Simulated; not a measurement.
## Stability of a relaxed cell of ZrRu$_{2}$

Atoms and cell were relaxed at zero pressure (-2.0 % in volume from the start). The relaxed cell:

```yaml
crystal:
  lattice:
    - [5.17858, 0.00000, 0.00000]
    - [-2.58929, 4.48478, 0.00000]
    - [0.00000, 0.00000, 8.57327]
  atoms:
    - { symbol: Zr, position: [0.33333, 0.66667, 0.06688] }
    - { symbol: Zr, position: [0.66667, 0.33333, 0.56688] }
    - { symbol: Zr, position: [0.33333, 0.66667, 0.43312] }
    - { symbol: Zr, position: [0.66667, 0.33333, 0.93312] }
    - { symbol: Ru, position: [0.82851, 0.65703, 0.25000] }
    - { symbol: Ru, position: [0.17149, 0.82851, 0.75000] }
    - { symbol: Ru, position: [0.34297, 0.17149, 0.25000] }
    - { symbol: Ru, position: [0.17149, 0.34297, 0.75000] }
    - { symbol: Ru, position: [0.82851, 0.17149, 0.25000] }
    - { symbol: Ru, position: [0.65703, 0.82851, 0.75000] }
    - { symbol: Ru, position: [0.00000, 0.00000, 0.00000] }
    - { symbol: Ru, position: [0.00000, 0.00000, 0.50000] }
```

Space group P6_3/mmc (No. 194); conventional cell a = 5.179 Å, b = 5.179 Å, c = 8.573 Å, α = 90.00°, β = 90.00°, γ = 120.00°.

Method: PBE, PAW datasets, plane waves to 420 eV, 8×8×4 Γ-centred mesh, fermi-dirac occupations of width 0.100 eV. Spin: none; no U, no spin-orbit coupling.

**Question.** What is its formation energy?

**Answer.** -0.372 eV an atom at 0 K against the elements' lowest computed crystals and the free molecules of gases, with no empirical correction.

**Question.** Does it lie on the convex hull?

**Answer.** Among the phases that we computed and relaxed alike, the lowest mixture with other formulas is 33 % Ru + 67 % ZrRu (shares of atoms). The cell lies 62 meV an atom above it, so it would gain by splitting into them.

The start was: a database entry at a slightly scaled volume.

Caveats: differences under 20 meV an atom lie within the error of meshes and cutoff; no moments were allowed, so a magnetic state may lie lower; the relaxation keeps the start's symmetry, so a distorted cell may lie lower.

Timing: the run behind this (12 atoms in its input) took 3.8 min on 2 threads (processor not recorded). Command: `dft run input.yaml --threads 2 --pin off --max-ram 2560MiB --backend cpu --events-out ev --progress --plain --runs-dir out`. The program was a development build.
